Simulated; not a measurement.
## WO₃, one structure, two calculations

Cell: a computed structure from the Materials Project (it need not be an observed phase), taken as it stands.

Space group Pnma (No. 62); a = 5.3402, b = 7.4675, c = 5.2380 Å.

```csv
site,Wyckoff,site symmetry,x,y,z
W,4a,-1,0.5000,0.0000,0.5000
O5,8d,1,0.7825,0.4640,0.7161
O13,4c,.m.,0.9917,0.2500,0.0717
```

One atom of each set is listed.

First run. The numbers come from a DFT calculation (PBE, plane waves and PAW, scalar-relativistic, 420 eV cutoff, Γ-centred 4×3×4 k-points, Fermi–Dirac smearing 0.02 eV).

| site | V_zz (10²¹ V/m²) | η |
| --- | --- | --- |
| W | 0.74 | 0.48 |
| O5 | 2.81 | 0.06 |
| O13 | 2.78 | 0.02 |

Second run. The same atoms and settings, except that spin–orbit coupling is included (fully relativistic PAW files).

(1) Given the first result, estimate the second.

## Answers

(1) 

| site | V_zz | η | change of V_zz |
| --- | --- | --- | --- |
| W | 0.76 | 0.50 | +0.02 |
| O5 | 2.89 | 0.05 | +0.08 |
| O13 | 2.87 | 0.02 | +0.09 |

The largest change of V_zz is on O13, from 2.78 to 2.87. In per cent, |V_zz| changes by +3 on W, +3 on O (all sites that start above 0.5).

For the second run: With a gap of 0.9 eV on this mesh, small gradients can still move by 0.1 × 10²¹ V/m² or more as the k-mesh gets denser.

Time and hardware: of two timed runs behind this (inputs of 16 atoms), the shorter took 29 s of wall time and the longer 4.5 min, on one thread of Arm Neoverse V1. Launch command: `dft run input.yaml --threads 1 --pin off --max-ram 2560MiB --backend cpu --events-out ev --progress --plain --runs-dir out`. The hosts were shared with other jobs. The program was a development build.
